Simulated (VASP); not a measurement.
Wanted: an ASE script for a VASP 6.6.1 run.

- Task: single point
- Functional: PBEsol
- Potentials or basis: VASP PAW PBE potentials, release 64 (Ca_sv_GW, K_sv_GW, F_GW)
- Cutoff: 550 eV
- k mesh: 6 × 6 × 6
- Occupations: gaussian, width 0.02 eV
- Spin: no spin polarisation
- Further INCAR settings: ALGO = Fast; EDIFF = 1.00e-06; NBANDS = 28

Crystal: KCaF3.

```
CELL_PARAMETERS angstrom
4.48173 0.00000 0.00000
0.00000 4.48173 0.00000
0.00000 0.00000 4.48173
ATOMIC_POSITIONS crystal
Ca 0.00000 0.00000 0.00000
K 0.50000 0.50000 0.50000
F 0.50000 0.00000 0.00000
F 0.00000 0.00000 0.50000
F 0.00000 0.50000 0.00000
```

The cell comes from a database or a generator and needn't be the stable form of this composition.

One way to write it, as run:

run.py

```python
from ase import Atoms
from ase.calculators.vasp import Vasp
from ase.dft.bandgap import bandgap

atoms = Atoms(
    ['Ca', 'K', 'F', 'F', 'F'],
    cell=[[4.481726, 0.0, 0.0], [0.0, 4.481726, 0.0], [0.0, 0.0, 4.481726]],
    scaled_positions=[[0.0, 0.0, 0.0], [0.5, 0.5, 0.5], [0.5, 0.0, 0.0], [0.0, 0.0, 0.5], [0.0, 0.5, 0.0]],
    pbc=True,
)
calc = Vasp(
    directory='calc',
    xc='pbesol',
    pp='PBE',
    setups='gw',
    prec='Accurate',
    encut=550,
    ediff=1e-06,
    ismear=0,
    sigma=0.02,
    lreal=False,
    lasph=True,
    nelm=60,
    algo='Fast',
    isif=2,
    lwave=False,
    lcharg=True,
    lelf=True,
    lvhar=True,
    kpts=[6, 6, 6],
    gamma=True,
    nbands=28,
)
atoms.calc = calc

print('energy (eV):', atoms.get_potential_energy())
print('free energy (eV):', atoms.get_potential_energy(force_consistent=True))
print('forces (eV/A):')
print(atoms.get_forces())
print('stress (eV/A^3, Voigt):', atoms.get_stress())
print('Fermi level (eV):', calc.get_fermi_level())
gap, top, bottom = bandgap(calc)
print('band gap (eV):', gap, 'from (spin, k, band)', top, 'to', bottom)
```

Potentials or basis: VASP PAW PBE potentials, release 64 (Ca_sv_GW, K_sv_GW, F_GW).

The run is started by

```console
$ python run.py
```

It gave:

- Band gap on the k mesh: 6.03 eV, indirect (least direct gap 6.21 eV)

Caveat: the PAW data sets were made with another functional, which shifts forces and pressure a little.

Run time: 64 s on 1 thread of Intel(R) Xeon(R) Platinum 8488C (Sapphire Rapids), on a shared host, peak memory 0.23 GiB.
